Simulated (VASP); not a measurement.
# Al2O3 (R3m) in VASP: settings compared

The runs below take Al2O3 through relaxation of cell and atoms, with LDA, r2SCAN, PBE.

All numbers are computed with VASP 6.6.1; they aren't measurements. Logs are shortened: lines on timing, memory, paths and dates and some standing lists are left out, and cuts for length are marked.

### Step 1. The structure

It takes space group R3m (No. 160, trigonal). The conventional cell has a = 3.002 Å, b = 3.002 Å, c = 17.300 Å, α = 90.00°, β = 90.00°, γ = 120.00°. Al (site symmetry 3m) is surrounded by 5 O at 1.73 to 1.96 Å. Al (site symmetry 3m) is surrounded by 6 O at 1.96 to 1.98 Å. O (site symmetry 3m) has 4 Al at 1.96 Å as nearest neighbours. O (site symmetry 3m) has 4 Al at 1.92 to 1.98 Å as nearest neighbours. O (site symmetry 3m) is surrounded by 3 Al at 1.73 Å.

Measurements of this composition are mostly on another form, of space group No. 167.

### Step 2. Relaxation of cell and atoms, LDA

The input, INCAR:

```
  PREC = Accurate
  ENCUT = 600
  EDIFF = 1E-6
  ISMEAR = 0
  SIGMA = 0.02
  LREAL = False
  LASPH = True
  NELM = 80
  ALGO = Normal
  ISIF = 3
  LWAVE = False
  LCHARG = False
  GGA = CA
  IBRION = 2
  NSW = 40
  EDIFFG = -0.005
  KPAR = 2
```

The input, KPOINTS:

```
regular mesh
0
Gamma
  8 8 8
```

The input, POSCAR:

```
Al2O3
1.0
    1.5008432480      0.8665122532      5.7667137800
   -1.5008432480      0.8665122532      5.7667137800
    0.0000000000     -1.7330245065      5.7667137800
Al O
2 3
Direct
    0.3067396100      0.3067396100      0.3067396100
    0.8070612800      0.8070612800      0.8070612800
    0.1934948100      0.1934948100      0.1934948100
    0.4178758700      0.4178758700      0.4178758700
    0.9718274100      0.9718274100      0.9718274100
```

Potentials or basis: VASP PAW LDA potentials, release 64 (Al, O).

The run is started by

```sh
cat potpaw_LDA.64/Al/POTCAR potpaw_LDA.64/O/POTCAR > POTCAR
mpirun -np 2 vasp_std > vasp.out
```

OUTCAR:

```text
PREC = Accurate
   ENCUT = 600
   EDIFF = 1E-6
   ISMEAR = 0
   LREAL = False
   LASPH = True
   NELM = 80
   ISIF = 3
   GGA = CA
   IBRION = 2
   NSW = 40
   EDIFFG = -0.005

 ion  position               nearest neighbor table
   1  0.307  0.307  0.307-   5 1.73   5 1.73   5 1.73   4 1.92   3 1.96   2 3.36   2 3.36   2 3.36

   2  0.807  0.807  0.807-   3 1.96   3 1.96   3 1.96   4 1.98   4 1.98   4 1.98   1 3.36   1 3.36
                             1 3.36
   3  0.193  0.193  0.193-   1 1.96   2 1.96   2 1.96   2 1.96
   4  0.418  0.418  0.418-   1 1.92   2 1.98   2 1.98   2 1.98
   5  0.972  0.972  0.972-   1 1.73   1 1.73   1 1.73

  LATTYP: Found a trigonal (rhomboedric) cell.
 ALAT       =     6.0214916558
 COS(alpha) =     0.8757511181

  Lattice vectors:

 A1 = (   1.5008432480,   0.8665122532,   5.7667137800)
 A2 = (  -1.5008432480,   0.8665122532,   5.7667137800)
 A3 = (   0.0000000000,  -1.7330245065,   5.7667137800)

Analysis of symmetry for initial positions (statically):
=====================================================================
 Subroutine PRICEL returns:
 Original cell was already a primitive cell.

 Routine SETGRP: Setting up the symmetry group for a
 trigonal (rhombohedral) supercell.

 Subroutine GETGRP returns: Found  6 space group operations
 (whereof  6 operations were pure point group operations)
 out of a pool of 12 trial point group operations.

The static configuration has the point symmetry C_3v.

Analysis of symmetry for dynamics (positions and initial velocities):
=====================================================================
 Subroutine PRICEL returns:
 Original cell was already a primitive cell.

 Routine SETGRP: Setting up the symmetry group for a
 trigonal (rhombohedral) supercell.

 Subroutine GETGRP returns: Found  6 space group operations
 (whereof  6 operations were pure point group operations)
 out of a pool of 12 trial point group operations.

The dynamic configuration has the point symmetry C_3v.

 Subroutine INISYM returns: Found  6 space group operations
 (whereof  6 operations are pure point group operations),
 and found     1 'primitive' translations

----------------------------------------------------------------------------------------

                                     Primitive cell

  volume of cell :      44.9976

[... 105 lines left out ...]
   NELECT =      24.0000    total number of electrons
   NUPDOWN=      -1.0000    fix difference up-down
   EMIN   =  10.00;   EMAX   =-10.00  energy-range for DOS
   EFERMI =   0.00;   METHOD = LEGACY
   ISMEAR =     0;   SIGMA  =   0.02  broadening in eV -4-tet -1-fermi 0-gaus
   EFERMI_NEDOS =   21; number of points for ismear=-14 and -15
   IALGO  =     38    algorithm
   IMIX   =      4    mixing-type and parameters
     AMIX     =   0.40;   BMIX     =  1.00
     AMIX_MAG =   1.60;   BMIX_MAG =  1.00
  volume/ion in A,a.u.               =       9.00        60.73
  Fermi-wavevector in a.u.,A,eV,Ry     =   1.327645  2.508886 23.982196  1.762642
  Thomas-Fermi vector in A             =   2.456942
   LORBIT       =      0    0 simple, 1 ext, 2 COOP (PROOUT), +10 PAW based schemes
   GGA     = CA    functional components
   LHFCALC =     F    Hartree Fock is set to
   AEXX    =    0.0000 exact exchange contribution
   IVDW    =     0    specifies the selected vdW correction
   LEPSILON=     F    determine dielectric tensor
   LRPA    =     F    only Hartree local field effects (RPA)
 conjugate gradient relaxation of ions
 non-spin polarized calculation
 Gauss-broadening in eV      SIGMA  =   0.02
  energy-cutoff  :      600.00
  volume of cell :       45.00
 maximum number of plane-waves:      1522
   NGX = 23   NGY = 23   NGZ = 23

--------------------------------------- Ionic step        1  -------------------------------------------

 number of electron      24.0000000 magnetization

 Free energy of the ion-electron system (eV)
  ---------------------------------------------------
  ext. energy  EPLUGINS =         0.00000000
  ---------------------------------------------------
  free energy    TOTEN  =       -40.97052288 eV

  energy without entropy =      -40.97052288  energy(sigma->0) =      -40.97052288

------------------------ aborting loop because EDIFF is reached ----------------------------------------

  FORCE on cell =-STRESS in cart. coord.  units (eV):
  Direction    XX          YY          ZZ          XY          YZ          ZX
  --------------------------------------------------------------------------------------
  -------------------------------------------------------------------------------------
  Total       -0.8210636     -0.8210636     -1.2029957      0.0000000      0.0000000      0.0000000
  in kB      -29.2346358    -29.2346358    -42.8336400      0.0000000      0.0000000      0.0000000
  external PRESSURE =     -33.7676372 kB  Pullay stress =       0.0000000 kB
[... 260 lines left out ...]
--------------------------------------- Ionic step        8  -------------------------------------------

 number of electron      24.0000000 magnetization

 Free energy of the ion-electron system (eV)
  ---------------------------------------------------
  ext. energy  EPLUGINS =         0.00000000
  ---------------------------------------------------
  free energy    TOTEN  =       -40.97845974 eV

  energy without entropy =      -40.97845974  energy(sigma->0) =      -40.97845974

 E-fermi :   6.3818     XC(G=0): -11.9120

 val. band max:        6.2108701269   @ k =   0.0000   0.0000   0.0000
 cond. band min:      10.5460453524   @ k =   0.0000   0.0000   0.0000
 fundamental gap:      4.3351752255
 Fermi energy:         6.3817513437

 k-point     1 :       0.0000    0.0000    0.0000
  band No.  band energies     occupation
      1     -13.5045      2.00000
      2     -11.6640      2.00000
      3     -10.5107      2.00000
      4       1.0749      2.00000
      5       1.6636      2.00000
      6       2.2916      2.00000
[... 433 lines left out ...]
      3     -10.1988      2.00000
      4      -0.0880      2.00000
      5       1.0623      2.00000
      6       1.9089      2.00000
[... 8 lines left out ...]
     15      15.6880      0.00000
     16      17.4704      0.00000

 [... further k-points ...]

------------------------ aborting loop because EDIFF is reached ----------------------------------------

  FORCE on cell =-STRESS in cart. coord.  units (eV):
  Direction    XX          YY          ZZ          XY          YZ          ZX
  --------------------------------------------------------------------------------------
  -------------------------------------------------------------------------------------
  Total       -0.0007979     -0.0007979      0.0041176      0.0000000     -0.0000000      0.0000000
  in kB       -0.0288447     -0.0288447      0.1488531      0.0000000     -0.0000000      0.0000000
  external PRESSURE =       0.0303879 kB  Pullay stress =       0.0000000 kB
[... 20 lines left out ...]
  FREE ENERGIE OF THE ION-ELECTRON SYSTEM (eV)
  ---------------------------------------------------
  free  energy   TOTEN  =       -40.9784597369 eV

  energy  without entropy=      -40.9784597369  energy(sigma->0) =      -40.97845974

 reached required accuracy - stopping structural energy minimisation
```

CONTCAR:

```text
Al2O3
   1.00000000000000
     1.4960679768835026    0.8637552491359397    5.7161481711073092
    -1.4960679768835026    0.8637552491359397    5.7161481711073092
     0.0000000000000000   -1.7275104983706837    5.7161481711071778
  Al              O
     2     3
Direct
     0.3066581296972472    0.3066581296972472    0.3066581296972472
     0.8070501348456905    0.8070501348456905    0.8070501348456905
     0.1935455934263585    0.1935455934263585    0.1935455934263585
     0.4179096082449854    0.4179096082449854    0.4179096082449854
     0.9718355137857217    0.9718355137857217    0.9718355137857217

  0.00000000E+00  0.00000000E+00  0.00000000E+00
  0.00000000E+00  0.00000000E+00  0.00000000E+00
  0.00000000E+00  0.00000000E+00  0.00000000E+00
  0.00000000E+00  0.00000000E+00  0.00000000E+00
  0.00000000E+00  0.00000000E+00  0.00000000E+00
```

Wall time 3.5 min (2 MPI ranks of Intel Xeon Platinum 8175M at 2.50GHz (Skylake/Cascade Lake), shared host); peak memory 0.27 GiB.

Results:

```yaml
Free_energy: -40.9785 eV
Relaxed_volume: 8.86 Å³/atom
Relaxed_cell: a = 5.971 Å, b = 5.971 Å, c = 5.971 Å, α = 29.02°, β = 29.02°, γ = 29.02°
Space_group_after_relaxing_to_0.05_Å: R3m (No. 160)
Energy_gained_by_relaxing: 1.6 meV/atom
Ionic_steps: 8
Pressure_after_relaxing: 0.0 GPa
Largest_force_after_relaxing: 0.005 eV/Å
Band_gap_on_the_k_mesh: 4.34 eV, direct
```

Forces on the atoms (eV/Å):
```
Al   0.000  0.000 -0.003
Al   0.000  0.000 -0.005
O    0.000  0.000  0.004
O    0.000  0.000  0.004
O    0.000  0.000 -0.001
```

The path:
| step | energy change (eV) | largest force (eV/Å) | pressure (GPa) | volume (Å³) |
| --- | --- | --- | --- | --- |
| 1 | 0.0000 | 0.0204 | -3.38 | 45.00 |
| 2 | -0.0024 | 0.0516 | 3.10 | 43.77 |
| 3 | -0.0075 | 0.0308 | 0.11 | 44.32 |
| 4 | -0.0079 | 0.0238 | 0.00 | 44.32 |
| 5 | -0.0079 | 0.0227 | 0.00 | 44.32 |
| 6 | -0.0079 | 0.0069 | 0.01 | 44.32 |
| 7 | -0.0079 | 0.0057 | 0.00 | 44.32 |
| 8 | -0.0079 | 0.0049 | 0.00 | 44.32 |

Final structure:
```
Al O
1.0
     1.49607    0.86376    5.71615
    -1.49607    0.86376    5.71615
     0.00000   -1.72751    5.71615
Al O
2 3
Direct
  0.30666 0.30666 0.30666
  0.80705 0.80705 0.80705
  0.19355 0.19355 0.19355
  0.41791 0.41791 0.41791
  0.97184 0.97184 0.97184
```

### Step 3. Relaxation of cell and atoms, r2SCAN

The input, INCAR:

```
SYSTEM = Al2O3
PREC = Accurate
ENCUT = 600
EDIFF = 1E-6
ISMEAR = 0
SIGMA = 0.02
LREAL = .False.
LASPH = .True.
NELM = 100
ALGO = Normal
ISIF = 3
LWAVE = .False.
LCHARG = .False.
METAGGA = R2SCAN
LMIXTAU = .True.
IBRION = 2
NSW = 60
EDIFFG = -0.01
KPAR = 2
```

The input, KPOINTS:

```
regular mesh
0
Gamma
  8 8 8
  0 0 0
```

POSCAR is that of step 2.

Potentials or basis: VASP PAW PBE potentials, release 64 (Al, O).

The run is started by

```sh
cat potpaw_PBE.64/Al/POTCAR potpaw_PBE.64/O/POTCAR > POTCAR
mpirun -np 2 vasp_std > vasp.out
```

OUTCAR:

```text
SYSTEM = Al2O3
   PREC = Accurate
   ENCUT = 600
   EDIFF = 1E-6
   ISMEAR = 0
   LREAL = .False.
   LASPH = .True.
   NELM = 100
   ISIF = 3
   METAGGA = R2SCAN
   IBRION = 2
   NSW = 60
   EDIFFG = -0.01

 ion  position               nearest neighbor table
   1  0.307  0.307  0.307-   5 1.73   5 1.73   5 1.73   4 1.92   3 1.96   2 3.36   2 3.36   2 3.36

   2  0.807  0.807  0.807-   3 1.96   3 1.96   3 1.96   4 1.98   4 1.98   4 1.98   1 3.36   1 3.36
                             1 3.36
   3  0.193  0.193  0.193-   1 1.96   2 1.96   2 1.96   2 1.96
   4  0.418  0.418  0.418-   1 1.92   2 1.98   2 1.98   2 1.98
   5  0.972  0.972  0.972-   1 1.73   1 1.73   1 1.73

  LATTYP: Found a trigonal (rhomboedric) cell.
 ALAT       =     6.0214916558
 COS(alpha) =     0.8757511181

  Lattice vectors:

 A1 = (   1.5008432480,   0.8665122532,   5.7667137800)
 A2 = (  -1.5008432480,   0.8665122532,   5.7667137800)
 A3 = (   0.0000000000,  -1.7330245065,   5.7667137800)

Analysis of symmetry for initial positions (statically):
=====================================================================
 Subroutine PRICEL returns:
 Original cell was already a primitive cell.

[... 185 lines left out ...]
  Total       -0.0094857     -0.0094857      0.0751436      0.0000000     -0.0000000      0.0000000
  in kB       -0.3377461     -0.3377461      2.6755480      0.0000000     -0.0000000      0.0000000
  external PRESSURE =       0.6666853 kB  Pullay stress =       0.0000000 kB
[... 104 lines left out ...]
--------------------------------------- Ionic step        4  -------------------------------------------

 number of electron      24.0000000 magnetization

 Free energy of the ion-electron system (eV)
  ---------------------------------------------------
  ext. energy  EPLUGINS =         0.00000000
  ---------------------------------------------------
  free energy    TOTEN  =       -47.60313727 eV

  energy without entropy =      -47.60313727  energy(sigma->0) =      -47.60313727

 E-fermi :   6.1004     XC(G=0): -11.8791

 val. band max:        5.9350038160   @ k =   0.0000   0.0000   0.0000
 cond. band min:      11.0340473560   @ k =   0.0000   0.0000   0.0000
 fundamental gap:      5.0990435400
 Fermi energy:         6.1003881579

 k-point     1 :       0.0000    0.0000    0.0000
  band No.  band energies     occupation
      1     -14.9062      2.00000
      2     -13.1348      2.00000
      3     -11.9798      2.00000
      4       0.8544      2.00000
      5       1.4040      2.00000
      6       1.9401      2.00000
[... 433 lines left out ...]
      3     -11.7293      2.00000
      4      -0.3190      2.00000
      5       0.8669      2.00000
      6       1.6306      2.00000
[... 8 lines left out ...]
     15      16.5148      0.00000
     16      18.3716      0.00000

 [... further k-points ...]

------------------------ aborting loop because EDIFF is reached ----------------------------------------

  FORCE on cell =-STRESS in cart. coord.  units (eV):
  Direction    XX          YY          ZZ          XY          YZ          ZX
  --------------------------------------------------------------------------------------
  -------------------------------------------------------------------------------------
  Total        0.0128088      0.0128088     -0.0017114     -0.0000000      0.0000000      0.0000000
  in kB        0.4559385      0.4559385     -0.0609177     -0.0000000      0.0000000      0.0000000
  external PRESSURE =       0.2836531 kB  Pullay stress =       0.0000000 kB
[... 20 lines left out ...]
  FREE ENERGIE OF THE ION-ELECTRON SYSTEM (eV)
  ---------------------------------------------------
  free  energy   TOTEN  =       -47.6031372679 eV

  energy  without entropy=      -47.6031372679  energy(sigma->0) =      -47.60313727

 reached required accuracy - stopping structural energy minimisation
```

Run time: 6 min. Hardware: 2 MPI ranks of Intel Xeon 6975P-C (Granite Rapids), shared host; peak memory 0.38 GiB.

What came out:

```
Free energy                            : -47.6031 eV
Relaxed volume                         : 9.00 Å³/atom
Relaxed cell                           : a = 6.026 Å, b = 6.026 Å, c = 6.026 Å, α = 28.84°, β = 28.84°, γ = 28.84°
Space group after relaxing (to 0.05 Å) : R3m (No. 160)
Energy gained by relaxing              : 0.0 meV/atom
Ionic steps                            : 4
Pressure after relaxing                : 0.0 GPa
Largest force after relaxing           : 0.007 eV/Å
Band gap on the k mesh                 : 5.10 eV, direct
```

Forces on the atoms (eV/Å):
```
Al   0.000  0.000 -0.003
Al   0.000  0.000 -0.007
O    0.000  0.000  0.002
O    0.000  0.000  0.002
O    0.000  0.000  0.006
```

Final structure:
```cif
data_structure
_symmetry_space_group_name_H-M 'P 1'
_symmetry_Int_Tables_number 1
_cell_length_a 6.0258
_cell_length_b 6.0258
_cell_length_c 6.0258
_cell_angle_alpha 28.837
_cell_angle_beta 28.837
_cell_angle_gamma 28.837
_cell_volume 45.01
loop_
_atom_site_label
_atom_site_type_symbol
_atom_site_fract_x
_atom_site_fract_y
_atom_site_fract_z
_atom_site_occupancy
Al1 Al 0.30671 0.30671 0.30671 1
Al2 Al 0.80699 0.80699 0.80699 1
O1 O 0.19354 0.19354 0.19354 1
O2 O 0.41787 0.41787 0.41787 1
O3 O 0.97189 0.97189 0.97189 1
```

Caveat: the PAW data sets were made with another functional, which shifts forces and pressure a little. r2SCAN opens gaps a little over a GGA but as a rule still falls short of measured ones.

(Part 1 of 2 ends here.)
